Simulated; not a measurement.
Take a crystal in which Cl has been replaced by Br on all its sites, with the cell rescaled by a rough guess (in some cases also distorted within its space group) and nothing relaxed:

```xyz
2
Lattice="0.0000 2.8207 3.0105 2.6520 0.0000 3.0105 2.6520 2.8207 0.0000" Properties=species:S:1:pos:R:3 pbc="T T T"
H     0.0000    0.0000    0.0000
Br    2.6520    2.8207    3.0105
```

All numbers below come from an electronic-structure code, DFT PBE, scalar-relativistic, plane waves, PAW.

Plane waves to 420 eV, a k mesh through Γ of 14×14×14 on the computed 2-atom cell and Gaussian smearing (0.10 eV); no spin polarisation.

Task: What pressure does the cell carry?

Result: The pressure is -7.2 GPa (positive in compression), so the cell would contract.

Task: Is it a metal on this mesh?

Result: Yes, a band crosses the Fermi level.

Task: What is its energy against the elements in their standard states?

Result: +1.113 eV/atom at this unrelaxed geometry, with the elements in the same functional.

Timing: 3 timed runs behind this (inputs of 2 to 4 atoms) took 4.1 to 11 s of wall time each, on one thread (processor not recorded). Of these: PBE single point, 9.5 s. The program was a development build.
